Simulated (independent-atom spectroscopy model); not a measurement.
Ta₂GaC: microprobe k-ratios

Material: Ta₂GaC, density 12.957 g/cm³ (from a DFT-relaxed cell). Simulated microprobe data: single-scattering Monte Carlo (8000 tracks, Dirac elastic cross sections, Joy-Luo stopping), k-ratios against notional pure-element standards, absorption on the way out, no fluorescence or Coster-Kronig feeding. H to Be give no line. Absorption of lines under 1 keV comes from tables that are poor there, so their k-ratios are uncertain by tens of per cent; lines near an edge of the matrix are ill-defined too.

Beam 20 keV at normal incidence, take-off angle 40°.

```
 line  mass share (%)  k-ratio  k / mass fraction  escaping fraction  mean depth (nm)
Ta Lα            81.6    0.776               0.95               0.96              160
Ga Kα            15.7    0.175               1.11               0.97              150
 C Kα             2.7  0.00848               0.31               0.06              250
```

Run: 0.54 s of CPU time on 1 thread of Intel(R) Xeon(R) Processor @ 2.60GHz (shared host), peak memory 0.87 GiB. The time includes the standards where they had not yet been cached.
